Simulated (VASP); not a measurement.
Ba3Cd2Sb4, 9 atoms in the cell. The typed cell holds 9 atoms: a = 4.940 Å, b = 9.382 Å, c = 7.799 Å, α = 68.61°, β = 90.00°, γ = 105.27°. 

| Property | Result |
| --- | --- |
| Program | VASP 6.6.1 |
| Task | single point |
| Functional | PBE |
| Potentials or basis | VASP PAW PBE potentials, release 64 (Ba_sv, Cd, Sb) |
| Cutoff | 520 eV |
| k mesh | 3 × 2 × 2 |
| Occupations | gaussian, width 0.1 eV |
| Spin | no spin polarisation |
| Dipole correction | no |
| Further INCAR settings | ALGO = Fast; EDIFF = 1e-06; NBANDS = 47 |

Potentials or basis: VASP PAW PBE potentials, release 64 (Ba_sv, Cd, Sb).

The run is started by

```bash
$ cat potpaw_PBE.64/Ba_sv/POTCAR potpaw_PBE.64/Cd/POTCAR potpaw_PBE.64/Sb/POTCAR > POTCAR
$ mpirun -np 1 vasp_std > vasp.out
```

Hardware: 1 thread of Intel(R) Xeon(R) Platinum 8488C (Sapphire Rapids), on a shared host.

**Question.** How long does it take, and how much memory?

**Answer.** Wall time 4.5 min on 1 thread of Intel(R) Xeon(R) Platinum 8488C (Sapphire Rapids), on a shared host, peak memory 0.45 GiB. Counts: scf iterations 17, k points 8.
